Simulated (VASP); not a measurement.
## Ni3Ge: equation of state with PBE

Ni3Ge:

```
Ge Ni
1.0
     3.53033    0.00000    0.00000
     0.00000    3.53033    0.00000
     0.00000    0.00000    3.53033
Ge Ni
1 3
Direct
  0.00000 0.00000 0.00000
  0.50000 0.50000 0.00000
  0.00000 0.50000 0.50000
  0.50000 0.00000 0.50000
```

The cell comes from a database or a generator and needn't be the stable form of this composition.

```
Program                : VASP 6.6.1
Task                   : equation of state
Functional             : PBE
Potentials or basis    : VASP PAW PBE potentials, release 64 (Ge_d, Ni)
Cutoff                 : 520 eV
k mesh                 : 8 × 8 × 8
Occupations            : fermi-dirac, width 0.05 eV
Spin                   : collinear spin, ferromagnetic start
Starting moments       : [0.0, 1.0, 1.0, 1.0] μB
Further INCAR settings : ALGO = Normal; EDIFF = 1e-07; NBANDS = 34
```

```
Equilibrium volume                      : 11.46 Å³/atom
Bulk modulus                            : 188 GPa
Pressure derivative of the bulk modulus : 4.9
```

Energy against volume, from the lowest point:
| volume (Å³/atom) | energy (meV/atom) |
| --- | --- |
| 10.340 | 79.31 |
| 10.560 | 49.22 |
| 10.780 | 27.05 |
| 11.000 | 11.95 |
| 11.220 | 3.16 |
| 11.440 | 0.00 |
| 11.660 | 1.87 |

All runs of the series together: 10 min on 1 thread of Intel(R) Xeon(R) Platinum 8488C (Sapphire Rapids), on a shared host.
